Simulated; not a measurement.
Crystal: ZrO2.

```
CELL_PARAMETERS angstrom
5.42060 0.00000 0.00000
-1.93807 5.06841 0.00000
-1.70992 -2.48582 4.88659
ATOMIC_POSITIONS crystal
Zr 0.50000 0.00000 0.00000
Zr 0.68254 0.81711 0.49966
Zr 0.31746 0.18289 0.50034
O 0.32644 0.82661 0.23045
O 0.87397 0.03165 0.28554
O 0.46460 0.62533 0.71211
O 0.12603 0.96835 0.71446
O 0.53540 0.37467 0.28789
O 0.67356 0.17339 0.76955
```

The cell comes from a database or a generator and needn't be the stable form of this composition.

| Property | Result |
| --- | --- |
| Program | unnamed code |
| Task | relaxation of cell and atoms |
| Functional | BLYP |
| Potentials or basis | built-in PAW |
| Cutoff | 420 eV (not typed: the program's choice for these potentials) |
| k mesh | 6 × 6 × 6 |
| Occupations | fermi-dirac, width 0.05 eV |
| Spin | no spin polarisation |

At the start: volume 14.92 Å³/atom.

Q: Where does the relaxation end?

A: It ends after 7 steps and the volume is 15.55 Å³/atom (+4.3 %); space group C2/m (No. 12, to 0.05 Å).

Step by step:
| step | energy change (eV) | largest force (eV/Å) | volume (Å³) |
| --- | --- | --- | --- |
| 1 | 0.0000 | 0.3959 | 134.25 |
| 2 | -0.0667 | 0.1039 | 141.13 |
| 3 | -0.0804 | 0.1342 | 139.64 |
| 4 | -0.0827 | 0.0082 | 139.58 |
| 5 | -0.1093 | 0.0077 | 139.58 |
| 6 | -0.1081 | 0.0088 | 139.96 |
| 7 | -0.1097 | 0.0087 | 139.96 |

Final structure:
```cif
data_structure
_symmetry_space_group_name_H-M 'P 1'
_symmetry_Int_Tables_number 1
_cell_length_a 5.4912
_cell_length_b 5.4913
_cell_length_c 5.8266
_cell_angle_alpha 107.423
_cell_angle_beta 107.423
_cell_angle_gamma 110.545
_cell_volume 139.96
loop_
_atom_site_label
_atom_site_type_symbol
_atom_site_fract_x
_atom_site_fract_y
_atom_site_fract_z
_atom_site_occupancy
Zr1 Zr 0.50000 0.00000 0.00000 1
Zr2 Zr 0.68334 0.81664 0.50000 1
Zr3 Zr 0.31666 0.18336 0.50000 1
O1 O 0.33004 0.83005 0.23122 1
O2 O 0.87513 0.03363 0.28711 1
O3 O 0.46637 0.62487 0.71289 1
O4 O 0.12487 0.96637 0.71289 1
O5 O 0.53363 0.37513 0.28711 1
O6 O 0.66996 0.16995 0.76878 1
```

Caveat: the plane-wave basis is chosen anew once the cell has moved, so the energies of steps on either side of that aren't comparable; the pressure holds a Pulay correction of +0.6 GPa for the finite cutoff; the PAW data sets come from PBE, with cores solved anew for the run's functional, which leaves a small shift of forces and pressure.

Timing: the BLYP cell relaxation behind this (9 atoms in its input) took 68 s on 4 threads of Arm Neoverse V2, with a peak memory of 0.83 GiB. Command: `dft run input.yaml --threads 4 --pin off --max-ram 11264MiB --backend cpu --events-out ev --progress --plain --runs-dir out`. The host was shared with other jobs. The program was a development build.
